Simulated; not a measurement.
Si: the effect of functional

Crystal: Si.

```
CELL_PARAMETERS angstrom
3.90646 0.00000 0.00000
-1.95323 3.38309 0.00000
0.00000 0.00000 6.45682
ATOMIC_POSITIONS crystal
Si 0.66667 0.33333 0.93699
Si 0.33333 0.66667 0.43699
Si 0.66667 0.33333 0.56301
Si 0.33333 0.66667 0.06301
```

This isn't the form of Si at room conditions, which is diamond.

The cell isn't the ideal one: volume scaled by 1.06.

Alike in all runs:

* Program: an electronic-structure code
* Task: single point
* Potentials or basis: all-electron LAPW, scalar-relativistic
* Cutoff: 185 eV (chosen from the basis error)
* Basis error allowed: 0.002 eV/atom
* k mesh: 8 × 8 × 4
* Occupations: fermi-dirac, width 0.05 eV
* Spin: no spin polarisation

**Question.** One run gave: gap on the mesh 0.72 eV; pressure -4.8 GPa; largest force 0.03 eV/Å. Which functional did it use?
A. PBEsol
B. LDA
C. r2SCAN

**Answer.** C.

| functional | gap on the mesh (eV) | pressure (GPa) | largest force (eV/Å) |
| --- | --- | --- | --- |
| LDA | 0.43 | -6.6 | 0.04 |
| PBEsol | 0.42 | -5.2 | 0.03 |
| r2SCAN | 0.72 | -4.8 | 0.03 |

A k mesh can miss the band edges.

Runs at the PBE level aren't shown here.

Wall time of the runs with 4 atoms in the input: PBEsol single point, 1.7 s; LDA single point, 1.7 s; r2SCAN single point, 1.9 s. They ran on 2 threads of AMD EPYC 9R45 (Zen 5). Each time covers all that its run computed. The hosts were shared with other jobs. The program was a development build.
